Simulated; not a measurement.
input.yaml

```yaml
crystal:
  lattice:
    - [3.9227534469, 0.0, 0.0]
    - [-1.9613767234, 3.3972041378, 0.0]
    - [0.0, 0.0, 4.9110848581]
  atoms:
    - { symbol: Te, position: [0.0, 0.0, 0.2735212993] }
    - { symbol: Pt, position: [0.3333333333, 0.6666666667, 0.9906915306] }
    - { symbol: Se, position: [0.6666666667, 0.3333333333, 0.73578617] }
basis:
  ecutwfc: 420
kpoints:
  mp_grid: { grid: [12, 12, 8] }
  band_path:
    path:
      - [[0.0, 0.0, 0.0], [0.5, 0.0, 0.0], [0.33333333, 0.33333333, 0.0], [0.0, 0.0, 0.0], [0.0, 0.0, 0.5], [0.5, 0.0, 0.5], [0.33333333, 0.33333333, 0.5], [0.0, 0.0, 0.5]]
      - [[0.5, 0.0, 0.5], [0.5, 0.0, 0.0]]
      - [[0.33333333, 0.33333333, 0.5], [0.33333333, 0.33333333, 0.0]]
    npoints: 14
hamiltonian:
  xc: pbe
  dispersion: d3bj
scf:
  occupations: { method: gaussian, width: 0.1 }
output:
  forces: true
  stress: true
  eigenvalues: true
  populations: true
  dos: { projected: true, de: 0.02, nscf_kmesh: { grid: [18, 18, 12] } }
  bader: true
```

It can be run as
```bash
dft run input.yaml --threads 1 --pin off --backend cpu --events-out ev --progress --plain --runs-dir out  # memory cap (--max-ram) not shown
```

The calculation used an electronic-structure code, DFT PBE+D3(BJ), scalar-relativistic, plane waves, PAW.

Abridged output:

```
Pseudopotentials: kind: paw
Pseudopotential: Te, paw, valence charge 16, recommended cutoff 420 eV (normal)
Pseudopotential: Pt, paw, valence charge 18, recommended cutoff 420 eV (normal)
Pseudopotential: Se, paw, valence charge 16, recommended cutoff 420 eV (normal)
Functional definition: PBE
Crystal: 3 atoms, lattice volume = 65.447 Å³
Basis set: ecut = 420 eV, 1277 PW (Γ), exchange–correlation on 54×54×72 points (8 copies of the dense FFT grid, shifted against one another)
Bands: 30, of which v1, the nominal top of the filled ones, is band 25 counted from 1 (24 counted from 0)
Symmetry: 6 space group operations
Space group: P3m1 (ITA 156), of the structure as read, at distance tolerance 4.0e-5 Å
k-points: 131 of 1152 (time reversal used)
Initial density: superposition of atomic densities (neutral atoms: chi_scale 0, normalization atom), corrected by the library's trained network
Initial wavefunctions: pseudopotential atomic-orbital guess
Functional: x = pbe(κ = 0.804, μ = 0.21951497), c = pbe(β = 0.06672455)
SCF iter   1: F=—  HF=-24974.718960 eV  |F-HF|=—  |Δ(HF+E_count)|=         —  Δρ=3.24e-3  dr2=7.21e-3  ethr=1.77e-3  ⟨swp⟩=6.0  Hψ=16283  notcnv=0
SCF iter   2: F=—  HF=-24974.719258 eV  |F-HF|=—  |Δ(HF+E_count)|=   2.98e-4  Δρ=1.71e-3  dr2=2.56e-3  ethr=1.44e-5  ⟨swp⟩=2.1  Hψ=8062  notcnv=0
SCF iter   3: F=—  HF=-24974.718586 eV  |F-HF|=—  |Δ(HF+E_count)|=   6.72e-4  Δρ=3.53e-4  dr2=1.09e-4  ethr=5.12e-6  ⟨swp⟩=2.0  Hψ=6655  notcnv=0
SCF iter   4: F=—  HF=-24974.718560 eV  |F-HF|=—  |Δ(HF+E_count)|=   2.58e-5  Δρ=7.90e-5  dr2=2.73e-6  ethr=2.18e-7  ⟨swp⟩=2.0  Hψ=5935  notcnv=0
SCF iter   5: F=—  HF=-24974.718569 eV  |F-HF|=—  |Δ(HF+E_count)|=   8.90e-6  Δρ=1.67e-5  dr2=1.21e-7  ethr=5.45e-9  ⟨swp⟩=2.0  Hψ=5690  notcnv=0
SCF iter   6: F=-24974.718569 eV  HF=-24974.718569 eV  |F-HF|=4.49e-9  |Δ(HF+E_count)|=   1.90e-7  Δρ=4.01e-6  dr2=1.01e-8  ethr=2.00e-10  ⟨swp⟩=8.1  Hψ=17118  notcnv=0
SCF 1 converged in 6 iterations: F = -24974.718569 eV  dr2 = 1.01e-8
SCF converged after 6 iterations
Free energy (F): -24974.718569 eV
Harris-Foulkes:  -24974.718569 eV  (|F-HF|=4.49e-9)
Internal energy: -24974.713400 eV  (E = F + TS)
E sigma→0 (E₀):  -24974.715985 eV
Entropy (-TS):   -0.005169 eV (-1.723 meV/atom)
Fermi energy:    13.963985 eV
--- Per-component energies (eV) ---
  E_band       = -802.905961
  E_kinetic    = 938.330049
  E_local      = -5382.313469  (includes V_loc(G=0)·N_el)
  E_nonlocal   = -705.595997
  E_hartree    = 2652.544063
  E_xc         = -491.396704
  E_vxc        = -506.743321  (∫ρ·V_xc dr)
  E_paw        = -16028.761180  (= ΣΔE_a)
  E_vpaw       = -451.670421  (= ΣTr[D̂ρ^β])
  E_aug_tail   = -0.000560  (compensation charges beyond the density's cutoff)
  E_ewald      = -5955.922779
  E_disp       = -1.596823  (pairwise vdW)
  E_smearing   = -0.005169  (= −TS)
--- Forces (eV/Å), atoms counted from 1 ---
  atom   1  Te     0.00000000     0.00000000     0.00024336
  atom   2  Pt     0.00000000     0.00000000    -0.00045145
  atom   3  Se     0.00000000     0.00000000     0.00023780
--- Stress (GPa, compression-positive) ---
        0.007838       0.000000       0.000000
        0.000000       0.007838       0.000000
        0.000000       0.000000      -0.011792
  P = ⅓ Tr σ = 0.0013 GPa (0.013 kbar)
--- Band table (eV; the first three rows and the last of 131) ---
  k-point 0: bands = ["-85.1580", "-39.4134", "-39.4134", "-39.3344", "-34.4760", "-34.4760", "-34.4757", "-34.4719", "-34.4719", "-23.6896", "-23.6896", "-23.6769", "-23.6769", "-23.6730", "-1.0327", "2.5996", "7.0864", "8.0942", "8.0942", "10.2807", "10.2807", "11.4376", "13.1975", "13.1975", "14.9423", "14.9423", "15.1921", "16.6690", "18.4287", "20.5594"]
  k-point 1: bands = ["-85.1580", "-39.4134", "-39.4134", "-39.3344", "-34.4760", "-34.4760", "-34.4757", "-34.4719", "-34.4719", "-23.6896", "-23.6896", "-23.6769", "-23.6769", "-23.6729", "-0.9606", "2.3633", "7.3902", "8.1120", "8.1120", "10.2710", "10.2710", "11.4411", "13.0425", "13.0425", "14.6921", "15.1597", "15.1597", "16.9255", "18.7714", "20.4740"]
  k-point 2: bands = ["-85.1580", "-39.4134", "-39.4134", "-39.3344", "-34.4760", "-34.4760", "-34.4757", "-34.4719", "-34.4719", "-23.6896", "-23.6896", "-23.6769", "-23.6769", "-23.6729", "-0.7551", "1.8241", "8.1208", "8.1562", "8.1562", "10.2499", "10.2499", "11.4393", "12.7406", "12.7406", "13.7326", "15.6396", "15.6396", "17.4943", "19.4455", "20.2249"]
  k-point 130: bands = ["-85.1579", "-39.4169", "-39.4168", "-39.3341", "-34.4763", "-34.4758", "-34.4756", "-34.4720", "-34.4718", "-23.6874", "-23.6869", "-23.6777", "-23.6770", "-23.6699", "0.4847", "2.2139", "7.6300", "7.8115", "8.1761", "9.5169", "9.8947", "9.9846", "10.6020", "11.3588", "11.4611", "16.2341", "16.7829", "19.7914", "20.7742", "21.5483"]
--- Löwdin populations: 3 sites ---
  site symbol q [e]
     0     Te     15.8036
     1     Pt     17.6802
     2     Se     16.2790
  spilling = 0.004744 (of n_electrons = 50.000000)
--- Bader charges: 3 sites ---
  site symbol charge [e]  shift [e]
     0     Te      0.4385     0.0006
     1     Pt     -0.2449     0.0020
     2     Se     -0.1936     0.0014
  estimated error of the sums over rays = 4.7e-4 e
```

Self-consistency was reached.

Spin–orbit coupling is left out, which can shift energies with elements as heavy as these.

The PBE+D3(BJ) single point behind this (3 atoms in its input) took 94 s of wall time on one thread (processor not recorded). The program was a development build.
